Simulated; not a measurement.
Epitaxial strain in FeSi$_{2}$: moduli and critical thickness

These are results of DFT PBEsol, scalar-relativistic, plane waves, PAW, not measurements. (420 eV cutoff, 16×16×8 k-mesh, Gaussian smearing of 0.10 eV, no spin polarisation)

Starting point, cell and atoms relaxed:

```yaml
crystal:
  lattice:
    - [2.67628, 0.00000, 0.00000]
    - [0.00000, 2.67628, 0.00000]
    - [0.00000, 0.00000, 5.10636]
  atoms:
    - { symbol: Fe, position: [0.00000, 0.00000, 0.00000] }
    - { symbol: Si, position: [0.50000, 0.50000, 0.27193] }
    - { symbol: Si, position: [0.50000, 0.50000, 0.72807] }
```

The a-b plane is strained alike in both directions, as on a substrate, while c and the atoms relax within the symmetry that the strain leaves. Stress is positive in compression; energies are free energies at the smearing used, per atom. In a metal the modulus and the response of c depend on the k mesh and the smearing, and in simple metals such as Al they can be off by tens of per cent.

| strain (%) | c (Å) | σ in plane (GPa) | ΔE (meV/atom) |
| --- | --- | --- | --- |
| -3.0 | 5.1753 | 13.91 | 30.00 |
| -2.0 | 5.1513 | 8.86 | 12.97 |
| -1.0 | 5.1283 | 4.23 | 3.14 |
| +0.0 | 5.1064 | -0.02 | 0.00 |
| +1.0 | 5.0850 | -3.89 | 3.02 |
| +2.0 | 5.0647 | -7.43 | 11.76 |
| +3.0 | 5.0449 | -10.62 | 25.74 |

Get the biaxial modulus twice, from the stresses and from the energies of the innermost pair.

From stress: M = −Δσ/Δε = (4.23 − (-3.89)) / 0.020 = 406 GPa. Two in-plane directions each store σε/2, so the energy density is Mε²: M = (mean ΔE)/(V ε²) = 3.08 meV / (12.191 Å³ × 0.010²) × 0.16022 GPa Å³/meV = 405 GPa. The two agree.

How well does Mε², with M from the stresses, predict the outermost points?

27.8 meV predicted against 30.0 computed at -3.0 %; 27.8 meV predicted against 25.7 computed at +3.0 %. Compression costs more than stretching, the usual sign of bonds that stiffen as they shorten.

How does c respond, and up to what thickness can a film with 1 % or 2 % misfit stay coherent on a thick substrate?

c answers with ε_c = −0.42 ε. In an isotropic solid that ratio is 2ν/(1 − ν), so ν = r/(2 + r) = 0.18. A film of thickness h stores Mε²h per area, 40.6 mJ/m² per nm at 1 %. The Matthews–Blakeslee balance for pure edge misfit dislocations, h = b/(8πf(1 + ν)) × (ln(h/b) + 1), with b taken as the in-plane vector a = 2.68 Å, solved by iteration, gives 3.1 nm at f = 1 % and 1.1 nm at 2 %. This is an isotropic estimate in which the moduli cancel; the real Burgers vector, glide system, anisotropy and slow kinetics can shift it by a factor of a few, mostly upward.

Wall time of the runs with 3 atoms in the input, where recorded: PBEsol single point, 7.7 s; PBEsol cell relaxation (6 runs), 36 to 64 s each. They ran on one thread (processor not recorded). Launch command: `dft run input.yaml --threads 1 --pin off --max-ram 1331MiB --backend cpu --events-out ev --progress --plain --runs-dir out`. The times give a sense of scale, and aren't a controlled comparison. The program was a development build.
